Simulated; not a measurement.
Sc2In:

```
In Sc
1.0
     5.04304    0.00000    0.00000
    -2.52152    4.36740    0.00000
     0.00000    0.00000    6.30227
In Sc
2 4
Direct
  0.66667 0.33333 0.75000
  0.33333 0.66667 0.25000
  0.66667 0.33333 0.25000
  0.33333 0.66667 0.75000
  0.00000 0.00000 0.50000
  0.00000 0.00000 0.00000
```

The cell comes from a database or a generator and needn't be the stable form of this composition.

```yaml
Program: an electronic-structure code
Task: single point
Functional: PBE
Potentials_or_basis: built-in PAW
Cutoff: "420 eV (not typed: the program's choice for these potentials)"
k_mesh: 6 × 6 × 4
Occupations: fermi-dirac, width 0.05 eV
Spin: no spin polarisation
```

On this cell: pressure 0.4 GPa; largest force under 0.003 eV/Å; band gap on the k mesh none (metal or under the smearing width).

The same run follows on a disturbed copy (atoms moved at random, drawn with an rms of 0.05 Å):

```
CELL_PARAMETERS angstrom
5.04304 0.00000 0.00000
-2.52152 4.36740 0.00000
0.00000 0.00000 6.30227
ATOMIC_POSITIONS crystal
In 0.66905 0.33329 0.74738
In 0.33340 0.66838 0.25098
Sc 0.65439 0.32188 0.25260
Sc 0.33643 0.66790 0.74887
Sc 0.99229 0.00361 0.50231
Sc 0.99127 0.00465 0.99788
```

**Question.** What changes?

**Answer.** The energy (extrapolated to zero smearing) moves by +4.7 meV/atom; pressure 0.5 GPa; largest force 0.405 eV/Å; band gap on the k mesh none (metal or under the smearing width).

Forces in eV/Å, atoms in the order of the input:
```
In  -0.126  0.060  0.109
In  -0.188 -0.247 -0.052
Sc   0.063  0.388 -0.100
Sc  -0.130  0.005  0.039
Sc   0.176 -0.095 -0.104
Sc   0.205 -0.111  0.108
```

Stress tensor (GPa, compression positive):
```
 0.33 -0.07  0.00
-0.07  0.93  0.00
 0.00  0.00  0.11
```

Run times: of two timed runs behind this (PBE single point; inputs of 6 atoms), the shorter needed 4.1 s of wall time and the longer 21 s, on 2 threads of Arm Neoverse V1. Launch command: `dft run input.yaml --threads 2 --pin off --max-ram 5120MiB --backend cpu --events-out ev --progress --plain --runs-dir out`. The hosts were shared with other jobs. The program was a development build.
